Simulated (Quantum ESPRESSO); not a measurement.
# Hg (P-1) in Quantum ESPRESSO: single point with rPW86PBE+rVV10

Aim: the single point of Hg with rPW86PBE+rVV10.

All numbers are computed with Quantum ESPRESSO 7.5; they aren't measurements. Logs are shortened: lines on timing, memory, paths and dates and some standing lists are left out, and cuts for length are marked.

## Step 1: The crystal as given

The typed cell holds 2 atoms: a = 3.605 Å, b = 4.139 Å, c = 4.139 Å, α = 90.00°, β = 90.00°, γ = 90.00°.

## Step 2: Single point, rPW86PBE+rVV10

The input, pw.in:

```
&CONTROL
  calculation = 'scf'
  prefix = 'pwscf'
  outdir = './tmp'
  pseudo_dir = './pseudo'
  tprnfor = .true.
  tstress = .true.
  disk_io = 'nowf'
/
&SYSTEM
  ibrav = 0
  A = 3.604516
  nat = 2
  ntyp = 1
  ecutwfc = 66
  nbnd = 28
  input_dft = 'rvv10'
  occupations = 'smearing'
  smearing = 'mp'
  degauss = 0.01469973
/
&ELECTRONS
  conv_thr = 4d-10
  electron_maxstep = 120
  mixing_beta = 0.5
/
ATOMIC_SPECIES
Hg   200.5920 Hg.upf
CELL_PARAMETERS alat
   0.0000000000    0.0000000000   -1.0000000000
   0.0000000000   -1.1483899641    0.0000000000
  -1.1483899641    0.0000000000    0.0000000000
ATOMIC_POSITIONS alat
Hg    -0.2824007943   -0.6592514839   -0.4703134500
Hg    -0.2917941878   -1.0633334624   -0.0296865500
K_POINTS automatic
10 10 10 0 0 0
```

Potentials or basis: unnamed-code NC SR PBE.

Started as:

```
> OMP_NUM_THREADS=1 pw.x -in pw.in > pw.out
```

pw.out:

```text
[... set-up lines left out ...]
     Self-consistent Calculation

     iteration #  1     ecut=    66.00 Ry     beta= 0.50
     Davidson diagonalization with overlap
     ethr =  1.00E-02,  avg # of iterations =  6.1

     Threshold (ethr) on eigenvalues was too large:
     Diagonalizing with lowered threshold

     Davidson diagonalization with overlap
     ethr =  1.00E-04,  avg # of iterations =  5.2

     total energy              =    -666.01568397 Ry
     estimated scf accuracy    <       0.04132079 Ry

     iteration #  2     ecut=    66.00 Ry     beta= 0.50
     Davidson diagonalization with overlap
     ethr =  1.03E-04,  avg # of iterations =  2.0

     total energy              =    -666.02381594 Ry
     estimated scf accuracy    <       0.00389023 Ry

     iteration #  3     ecut=    66.00 Ry     beta= 0.50
     Davidson diagonalization with overlap
     c_bands:  1 eigenvalues not converged
     ethr =  9.73E-06,  avg # of iterations =  2.7

     total energy              =    -666.02417674 Ry
     estimated scf accuracy    <       0.00050298 Ry

     iteration #  4     ecut=    66.00 Ry     beta= 0.50
     Davidson diagonalization with overlap
     ethr =  1.26E-06,  avg # of iterations =  3.7

     total energy              =    -666.02422428 Ry
     estimated scf accuracy    <       0.00001431 Ry

     iteration #  5     ecut=    66.00 Ry     beta= 0.50
     Davidson diagonalization with overlap
     ethr =  3.58E-08,  avg # of iterations =  2.0

     total energy              =    -666.02422615 Ry
     estimated scf accuracy    <       0.00000235 Ry

     iteration #  6     ecut=    66.00 Ry     beta= 0.50
     Davidson diagonalization with overlap
     ethr =  5.88E-09,  avg # of iterations =  2.0

     total energy              =    -666.02422646 Ry
     estimated scf accuracy    <       0.00000023 Ry

     iteration #  7     ecut=    66.00 Ry     beta= 0.50
     Davidson diagonalization with overlap
     ethr =  5.78E-10,  avg # of iterations =  2.0

     total energy              =    -666.02422651 Ry
     estimated scf accuracy    <          8.5E-09 Ry

     iteration #  8     ecut=    66.00 Ry     beta= 0.50
     Davidson diagonalization with overlap
     ethr =  2.13E-11,  avg # of iterations =  2.0

     total energy              =    -666.02422651 Ry
     estimated scf accuracy    <          5.3E-09 Ry

     iteration #  9     ecut=    66.00 Ry     beta= 0.50
     Davidson diagonalization with overlap
     ethr =  1.32E-11,  avg # of iterations =  2.0

     End of self-consistent calculation

     Number of k-points >= 100: set verbosity='high' to print the bands.

     the Fermi energy is    10.6096 ev

!    total energy              =    -666.02422651 Ry
     estimated scf accuracy    <          7.5E-11 Ry
     smearing contrib. (-TS)   =      -0.00007629 Ry
     internal energy E=F+TS    =    -666.02415022 Ry

     The total energy is F=E-TS. E is the sum of the following terms:
     one-electron contribution =    -433.07247194 Ry
     hartree contribution      =     221.27502590 Ry
     xc contribution           =    -110.86830562 Ry
     ewald contribution        =    -343.35839856 Ry

     convergence has been achieved in   9 iterations

     Forces acting on atoms (cartesian axes, Ry/au):

     atom    1 type  1   force =     0.00972103    0.44918939   -0.29805459
     atom    2 type  1   force =    -0.00972103   -0.44918939    0.29805459

     Total force =     0.762499     Total SCF correction =     0.000044

     Computing stress (Cartesian axis) and pressure

          total   stress  (Ry/bohr**3)                   (kbar)     P=      313.60
  -0.00025876   0.00007023  -0.00004607          -38.06       10.33       -6.78
   0.00007023   0.00272792  -0.00188251           10.33      401.29     -276.93
  -0.00004607  -0.00188251   0.00392621           -6.78     -276.93      577.57

=------------------------------------------------------------------------------=
   JOB DONE.
=------------------------------------------------------------------------------=
```

Wall time 7.5 min (1 thread of Intel Xeon 6975P-C (Granite Rapids), shared host); peak memory 0.92 GiB.

What came out:

```
Free energy            : -9061.7212 eV
Pressure               : 31.4 GPa
Largest force          : 13.863 eV/Å
Band gap on the k mesh : none (metal or under the smearing width)
```

Forces in eV/Å, atoms in the order of the input:
```
Hg    0.250  11.549  -7.663
Hg   -0.250 -11.549   7.663
```

Levels at points of the mesh, in eV from the Fermi level:
```
              k point  band 18  band 19  band 20  band 21  band 22  band 23
   (0.00, 0.00, 0.00)    -5.82    -4.75     2.25     2.83     3.10     4.85
  (0.00, 0.00, -0.50)    -5.79    -4.73    -2.04     3.77     4.11     5.73
 (0.00, -0.50, -0.50)    -5.57    -4.74    -3.28     0.00     2.21     8.13
  (-0.50, 0.00, 0.00)    -6.02    -4.31    -3.95     5.05     5.46     6.05
 (-0.50, 0.00, -0.50)    -6.00    -3.68    -3.23     1.39     2.25     5.94
(-0.50, -0.50, -0.50)    -5.87    -2.04    -1.08     0.61     1.35     2.40
  (0.00, -0.50, 0.00)    -5.64    -5.10    -4.14     4.38     7.08     7.28
  (0.50, -0.50, 0.00)    -5.82    -2.76    -1.78    -0.21     0.42     6.86
```

Caveat: the potentials were made for another functional, which shifts forces and pressure; the pressure on the cell as given is tens of GPa; pairwise dispersion overbinds metals, which lowers pressure and volume. Spin-orbit coupling is left out, which matters for the levels of Hg.

## Step 3: The reference run

An earlier run on the cell as given: functional PBE; potentials or basis SSSP 1.3 efficiency PBE; cutoff 816 eV; density cutoff 3265 eV; k mesh 7 × 7 × 7; occupations fermi-dirac, width 0.05 eV; no spin polarisation.

- Pressure: 29.8 GPa
- Largest force: 13.130 eV/Å
- Band gap on the k mesh: none (metal or under the smearing width)
